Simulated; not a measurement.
Ge: the effect of functional

The system is Ge.

```xyz
2
Lattice="0.0000 2.8289 2.8289 2.8289 0.0000 2.8289 2.8289 2.8289 0.0000" Properties=species:S:1:pos:R:3 pbc="T T T"
Ge    4.2434    4.2434    4.2434
Ge    2.8289    2.8289    2.8289
```

Alike in all runs:

| Quantity | Value |
| --- | --- |
| Program | unnamed code |
| Task | band structure |
| Potentials or basis | all-electron LAPW, scalar-relativistic |
| Basis error allowed | 0.001 eV/atom |
| k mesh | 8 × 8 × 8 |
| Occupations | fermi-dirac, width 0.05 eV |
| Spin | no spin polarisation |

```csv
functional,cutoff,pressure (GPa)
PBEsol,317 eV (chosen from the basis error),0.6
LDA,317 eV (chosen from the basis error),-1.3
r2SCAN,316 eV (chosen from the basis error),0.7
PBE,316 eV (chosen from the basis error),?
```

Q: What does the run with functional PBE give?

A: Pressure 3.6 GPa.

Timing: 4 timed runs behind this (inputs of 2 atoms) needed 13 to 16 s of wall time each, on one thread of AMD EPYC 7R43 (Zen 3). The hosts were shared with other jobs. The program was a development build.
